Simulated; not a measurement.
A plane-wave DFT run (scalar-relativistic PAW potentials unless the input names others): input and command.

```yaml
crystal:
  lattice:
    - [-1.58422, 1.58422, 1.7109576]
    - [1.58422, -1.58422, 1.7109576]
    - [1.58422, 1.58422, -1.7109576]
  atoms:
    - { symbol: Pt, position: [0.0, 0.0, 0.0] }
basis:
  ecutwfc: 420
kpoints:
  mp_grid: { grid: [22, 22, 22] }
hamiltonian:
  xc: pbe
scf:
  occupations: { method: gaussian, width: 0.15 }
  max_iter: 1
output:
  forces: true
  eigenvalues: true
  stress: true
```

```bash
dft run input.yaml --threads 1 --pin off --max-ram 2560MiB --backend cpu --events-out ev --progress --plain --runs-dir out
```

Abridged log:
```
Basis set: ecut = 420 eV, 337 PW (Γ), exchange–correlation on 40×40×40 points (8 copies of the dense FFT grid, shifted against one another)
Bands: 13, of which v1, the nominal top of the filled ones, is band 9 counted from 1 (8 counted from 0)
Symmetry: 16 space group operations
k-points: 834 of 10648
SCF iter   1: F=—  HF=-12522.864079 eV  |F-HF|=—  |Δ(HF+E_count)|=         —  Δρ=3.41e-3  dr2=5.82e-4  ethr=1.77e-3  ⟨swp⟩=3.6  Hψ=110287  notcnv=0
```

What should be changed?

The fault is too few SCF iterations (scf.max_iter: not typed → 1, the first being the value of the sound run). Setting it back cures it. The log, from which this was withheld above, says: «Error: did not converge after 1 iterations: dr2 = 5.82e-4 (threshold 1.00e-7), under the density mixer `msr1`, which `scf.mixing.algorithm: auto` chose by the deck's other keys (type `scf.mixing.algorithm: msr1` to keep it); raise `scf.max_iter`, which need not help a stalled SCF, or adjust the mixing (`scf.mixing`) or, under a smearing, its width (`scf.occupations.width` …» The run stopped without converging. A reference run from the same start on usual settings converged with pressure -15.79 GPa, largest force 0.000 eV/Å, no gap on the mesh.

Time: 5.1 s on 1 thread of Arm Neoverse V1, on a shared host, peak memory 0.39 GiB.